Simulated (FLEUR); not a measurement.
# SrNbO3 (Pm-3m) in FLEUR: single point with PBEsol

Aim: the single point of SrNbO3 with PBEsol.

Program: FLEUR MaX-R8.1 (later development tree). These are calculated values, not measurements. Logs are shortened: lines on timing, memory, paths and dates and some standing lists are left out, and cuts for length are marked.

## 1. The crystal as given

The structure is cubic, space group Pm-3m (No. 221). The conventional cell has a = 4.070 Å, b = 4.070 Å, c = 4.070 Å, α = 90.00°, β = 90.00°, γ = 90.00°. Nb (site symmetry m-3m) is surrounded by 6 O at 2.03 Å. Sr (site symmetry m-3m) is surrounded by 12 O at 2.88 Å. Around O (site symmetry 4/mmm) lie 2 Nb at 2.03 Å.

The cell comes from a database or a generator and needn't be the stable form of this composition.

## 2. Single point, PBEsol

inp.xml reads:

```xml
<?xml version="1.0" encoding="UTF-8" standalone="no"?>
<fleurInput fleurInputVersion="0.39">
   <comment>
      SrNbO3                                                                                              
   </comment>
   <calculationSetup>
      <cutoffs Kmax="5.26" Gmax="16.3" GmaxXC="16.3" numbands="0"/>
      <scfLoop itmax="60" minDistance="0.00001" maxIterBroyd="15" imix="Anderson" alpha="0.05" precondParam="0.0" spinf="2.0" sdNocoIR="T"/>
      <coreElectrons ctail="T" frcor="F" kcrel="0" coretail_lmax="0"/>
      <xcFunctional name="PBEs" relativisticCorrections="F"/>
      <magnetism jspins="1"/>
      <soc l_soc="F" theta="0.0" phi="0.0" spav="F"/>
      <expertModes spex="0" secvar="F"/>
      <geometryOptimization l_f="T" forcealpha="1.0" forcemix="BFGS" epsdisp="0.0005" epsforce="0.0002"/>
      <ldaU l_linMix="F" mixParam="0.05" spinf="1.0"/>
   </calculationSetup>
   <cell>
      <bzIntegration valenceElectrons="41.0" mode="hist" fermiSmearingEnergy="0.00183747">
         <kPointListSelection listName="default-1"/>
         <!-- k-points included here -->
         <xi:include xmlns:xi="http://www.w3.org/2001/XInclude" href="kpts.xml"> </xi:include>
      </bzIntegration>
      <!-- symmetry operations included here -->
      <xi:include xmlns:xi="http://www.w3.org/2001/XInclude" href="sym.xml"> </xi:include>
      <bulkLattice scale="1.0">
         <bravaisMatrix>
            <row-1>    7.6905990522530070     0.0000000000000000     0.0000000000000000</row-1>
            <row-2>    0.0000000000000000     7.6905990522530070     0.0000000000000000</row-2>
            <row-3>    0.0000000000000000     0.0000000000000000     7.6905990522530070</row-3>
         </bravaisMatrix>
      </bulkLattice>
   </cell>
   <atomSpecies>
[... 31 lines left out ...]
      <species name="Oxygen (O)" element="O" atomicNumber="8">
         <mtSphere radius="1.37" gridPoints="463" logIncrement="0.023"/>
         <atomicCutoffs lmax="8" lnonsphr="8"/>
         <electronConfig flipSpins="F">
            <coreConfig>(1s1/2)</coreConfig>
            <valenceConfig>(2s1/2) (2p1/2) (2p3/2)</valenceConfig>
            <stateOccupation state="(2p1/2)" spinUp="0.666667" spinDown="0.666667"/>
            <stateOccupation state="(2p3/2)" spinUp="1.333333" spinDown="1.333333"/>
         </electronConfig>
         <energyParameters s="2" p="2" d="3" f="4"/>
         <lo type="SCLO" l="0" n="2" eDeriv="2"/>
         <lo type="SCLO" l="1" n="2" eDeriv="2"/>
         <lo type="SCLO" l="2" n="3" eDeriv="2"/>
      </species>
   </atomSpecies>
   <atomGroups>
      <atomGroup species="Niobium (Nb)">
         <relPos label="                   1">.0000000000 .0000000000 .0000000000</relPos>
         <force calculate="T" relaxXYZ="TTT"/>
      </atomGroup>
      <atomGroup species="Strontium (Sr)">
         <relPos label="                   2">1.000/2.000 1.000/2.000 1.000/2.000</relPos>
         <force calculate="T" relaxXYZ="TTT"/>
      </atomGroup>
      <atomGroup species="Oxygen (O)">
         <relPos label="                   3">1.000/2.000 .0000000000 .0000000000</relPos>
         <relPos label="                   4">.0000000000 .0000000000 1.000/2.000</relPos>
         <relPos label="                   5">.0000000000 1.000/2.000 .0000000000</relPos>
         <force calculate="T" relaxXYZ="TTT"/>
      </atomGroup>
   </atomGroups>
   <output dos="F" band="F" slice="F">
      <checks vchk="F" cdinf="F"/>
      <bandDOS minEnergy="-.5*Htr" maxEnergy="0.5*Htr" sigma="0.015" storeEVData="T"/>
      <vacuumDOS vacdos="F" integ="F" star="F" nstars="0" locx1="0.0" locy1="0.0" locx2="0.0" locy2="0.0" nstm="0" tworkf="0.0"/>
      <unfoldingBand unfoldBand="F" supercellX="1" supercellY="1" supercellZ="1"/>
      <plotting iplot="0" polar="F">
         <plot TwoD="T" vec1="  1.0  0.0  0.0" vec2="  0.0  1.0  0.0" vec3="  0.0  0.0  1.0" zero="  0.0  0.0  0.0" file="plot"/>
      </plotting>
      <chargeDensitySlicing numkpt="0" minEigenval="0.0" maxEigenval="0.0" nnne="0" pallst="F"/>
      <specialOutput eonly="F"/>
      <moessbauerParams electricFieldGradient="T" isomerShift="T" coreHyperfine="T" valenceHyperfine="T"/>
      <magneticCircularDichroism mcd="F" energyLo="-10.0" energyUp="0.0"/>
   </output>
  <!-- We include the file relax.xml here to enable relaxations (see documentation) -->
  <xi:include xmlns:xi="http://www.w3.org/2001/XInclude" href="relax.xml"> <xi:fallback/> </xi:include>
</fleurInput>
```

crystal.txt reads:

```
SrNbO3
&input cartesian=F /
4.0696897567  0.0000000000  0.0000000000
0.0000000000  4.0696897567  0.0000000000
0.0000000000  0.0000000000  4.0696897567
1.8897261246
1.0 1.0 1.0

5
41 0.0000000000  0.0000000000  0.0000000000
38 0.5000000000  0.5000000000  0.5000000000
8 0.5000000000  0.0000000000  0.0000000000
8 0.0000000000  0.0000000000  0.5000000000
8 0.0000000000  0.5000000000  0.0000000000

&kpt div1=7 div2=7 div3=7 gamma=T /
```

Potentials or basis: all-electron, FLAPW.

Launch:

```sh
$ inpgen -f crystal.txt -profile fastHighL
$ # inp.xml edited to the form shown
$ mpirun -n 4 fleur_MPI -pe_per_kpt 1
```

Standard output:

```text
Welcome to FLEUR        (www.flapw.de)
      MaX-Release 8.1          (www.max-centre.eu)

 ========== k-point set info ==========
 Selected k-point list: default-1
 k-point list type: mesh
 7 x 7 x 7
 Number of k points: 20

 ------------Calculation Setup---------------------------
 Number of MPI-tasks      :            4
 Number of PE/node        :            4
 Number of OMP-threads    :            1
 Using exactly            1  PE per kpt
 k-points in parallel     :            4
 pe's per k-point         :            1
 No of k-point loops      :            5
 Using exactly            1  PE per kpt
 Using exactly            1  PE per kpt
 Using exactly            1  PE per kpt
 Eigenvalue solver        :       lapack
 Number of basis functions:         1316
 Approximate size of matrices (H+S) per k-point:         0.026 GB
 --------------------------------------------------------
 Iteration:     1   Distance:      27.06196882 me/bohr^3
 Iteration:     2   Distance:      22.65860183 me/bohr^3
 Iteration:     3   Distance:       7.27265782 me/bohr^3
 Iteration:     4   Distance:       9.56193536 me/bohr^3
 Iteration:     5   Distance:       0.85794755 me/bohr^3
 Iteration:     6   Distance:       0.96617177 me/bohr^3
 Iteration:     7   Distance:       0.27241049 me/bohr^3
 Iteration:     8   Distance:       0.14992299 me/bohr^3
 Iteration:     9   Distance:       0.09400689 me/bohr^3
 Iteration:    10   Distance:       0.01931340 me/bohr^3
 Iteration:    11   Distance:       0.00418768 me/bohr^3
 Iteration:    12   Distance:       0.00354991 me/bohr^3
 Iteration:    13   Distance:       0.00055470 me/bohr^3
 Iteration:    14   Distance:       0.00012770 me/bohr^3
 Iteration:    15   Distance:       0.00006932 me/bohr^3
 Iteration:    16   Distance:       0.00006538 me/bohr^3
 Iteration:    17   Distance:       0.00003204 me/bohr^3
 Iteration:    18   Distance:       0.00001074 me/bohr^3
 Iteration:    19   Distance:       0.00000333 me/bohr^3

 ********************************************************************
 Run finished successfully
 Stop message:
   Structural relaxation: Done
 ********************************************************************
```

Wall time 3.7 min (4 MPI ranks of Intel Xeon at 2.50GHz (Skylake/Cascade Lake), shared host).

What came out:

```yaml
Free_energy: -196511.9916 eV
Band_gap_on_the_k_mesh: none (metal or under the smearing width)
Valence_electrons_inside_the_program's_atomic_spheres: Nb 9.77; Sr 7.89; O 4.37 (radii Nb 2.12, Sr 2.57, O 1.37 bohr)
```

Core levels (eV from the Fermi level):
```csv
atom,levels
1 Nb,"1s1/2 -18786.0, 2s1/2 -2626.1, 2p1/2 -2410.3, 2p3/2 -2314.6, 3s1/2 -436.5, 3p1/2 -355.3, 3p3/2 -339.8, 3d3/2 -196.3, 3d5/2 -193.4"
2 Sr,"1s1/2 -15915.4, 2s1/2 -2150.8, 2p1/2 -1957.3, 2p3/2 -1889.0, 3s1/2 -328.5, 3p1/2 -258.2, 3p3/2 -247.8, 3d3/2 -124.4, 3d5/2 -122.5"
3 O,1s1/2 -505.5
4 O,1s1/2 -505.5
5 O,1s1/2 -505.5
```

Caveat: an odd number of electrons without spin polarisation forces a metal; a magnetic or distorted state may lie lower.
